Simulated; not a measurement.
AgBr with a Br vacancy: Gradients around a point defect

Defect: a Br vacancy, cell charge +1, 53 atoms; a supercell of AgBr (rock salt type, Fm-3m) built from an entry of the Crystallography Open Database (COD), with the ions relaxed around the defect (PBE).

Space group Fm-3m (No. 225); a = 17.2209 Å.

```
site  Wyckoff  site symmetry       x       y       z
 Ag1      32f            .3m  0.3327  0.8327  0.8327
 Ag2      24e           4m.m  0.5000  0.0000  0.8317
 Ag6      48h           m.m2  0.8332  0.1668  0.0000
Ag27       4a           m-3m  0.0000  0.5000  0.5000
Br28      48i           m.m2  0.6633  0.1633  0.0000
Br31      32f            .3m  0.8338  0.1662  0.1662
Br41      24e           4m.m  0.0000  0.5000  0.3344
```

One atom of each set is listed; the run and its k-mesh use a cell of 53 atoms with edges of 12.18, 12.18, 12.18 Å.

The vacancy sits at fractional position (0.5000, 0.0000, 0.0000).

Method: Kohn–Sham DFT, PBE, plane waves and PAW, scalar-relativistic, 420 eV cutoff, Γ-centred 2×2×2 k-points, Fermi–Dirac smearing 0.01 eV, cell charge +1.

Conventions: |V_zz| ≥ |V_yy| ≥ |V_xx|, η = (V_xx − V_yy)/V_zz, C_Q = eQV_zz/h.

Moments used: Q(79Br) = 308.7 mb. A dash for C_Q marks nuclei without such a moment.

Problem. List the sites by distance from the defect with their parameters.

Solution. The run is not spin-polarised.

```csv
site,atoms alike,distance (Å),V_zz (10²¹ V/m²),η,C_Q (MHz)
Ag2,6,2.90,5.64,0.00,–
Br28,12,3.98,4.62,0.34,34.5
Ag1,8,4.99,-0.21,0.00,–
Br41,6,5.76,-1.05,0.00,-7.82
Ag6,12,6.42,-0.85,0.56,–
Br31,8,7.03,-0.70,0.00,-5.23
Ag27,1,8.61,0.00,–,–
```

In the pure host every site is cubic and has no gradient, so all of these come from the defect and its images.

The defect repeats with the cell of 53 atoms, so it feels its images. Ag6, Br31 and Ag27 lie about as near to a second image as to the first, so V_zz and η there (zeros too) aren't those beside a lone defect. A uniform background compensates the cell's charge. Without spin–orbit coupling (the program notes it for Ag) the gradients can shift by some per cent, and by up to a factor of two as the program warns. With a gap of 0.5 eV on this mesh, small gradients can still move by 0.1 × 10²¹ V/m² or more as the k-mesh gets denser.

Run time: the run behind this (53 atoms in its input) took 63 s of wall time on 4 threads of Intel Xeon 6975P-C (Granite Rapids). The command was `dft run input.yaml --threads 4 --pin off --max-ram 8192MiB --backend cpu --events-out ev --progress --plain --runs-dir out`. The machine was shared, and the program was a development build.
